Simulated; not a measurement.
The system is Cl.

```
Cl
1.0
     3.14500   -2.25000    0.00000
     3.14500    2.25000    0.00000
     0.00000    0.00000    8.21000
Cl
4
Direct
  0.37000 0.63000 0.40000
  0.13000 0.87000 0.90000
  0.63000 0.37000 0.60000
  0.87000 0.13000 0.10000
```

| Item | Value |
| --- | --- |
| Program | unnamed code |
| Task | relaxation of cell and atoms |
| Functional | PBE |
| Potentials or basis | built-in PAW |
| Cutoff | 420 eV (not typed: the program's choice for these potentials) |
| k mesh | 7 × 7 × 4 |
| Occupations | fermi-dirac, width 0.05 eV |
| Spin | no spin polarisation |

At the start: volume 29.05 Å³/atom.

Where does the relaxation end?

It ends after 14 steps and the volume is 35.43 Å³/atom (+22.0 %); space group Cmce (No. 64, to 0.05 Å).

The path:
```tsv
step	energy change (eV)	largest force (eV/Å)	volume (Å³)
1	0.0000	0.0976	116.19
2	-0.0421	0.0322	122.62
3	-0.0628	0.0300	129.93
4	-0.0729	0.1437	132.13
5	-0.0764	0.0132	134.98
6	-0.0783	0.0127	134.75
7	-0.0784	0.0074	134.36
8	-0.0784	0.0006	133.82
9	-0.0840	0.0011	133.82
10	-0.0867	0.0047	136.85
11	-0.0877	0.0314	140.84
12	-0.0879	0.0069	141.98
13	-0.0880	0.0027	141.72
14	-0.0884	0.0026	141.72
```

Final structure:
```
CELL_PARAMETERS angstrom
3.95598 -2.14750 0.00000
3.95598 2.14750 0.00000
0.00000 0.00000 8.34087
ATOMIC_POSITIONS crystal
Cl 0.38660 0.61340 0.39353
Cl 0.11340 0.88660 0.89353
Cl 0.61340 0.38660 0.60647
Cl 0.88660 0.11340 0.10647
```

Caveat: the volume moved by over 15 %; the plane-wave basis is chosen anew once the cell has moved, so the energies of steps on either side of that aren't comparable.

The PBE cell relaxation behind this (4 atoms in its input) took 36 s on 2 threads of AMD EPYC 7R32 (Zen 2), with a peak memory of 0.48 GiB. Launch command: `dft run input.yaml --threads 2 --pin off --max-ram 5632MiB --backend cpu --events-out ev --progress --plain --runs-dir out`. The host was shared, so the time is rough. The program was a development build.
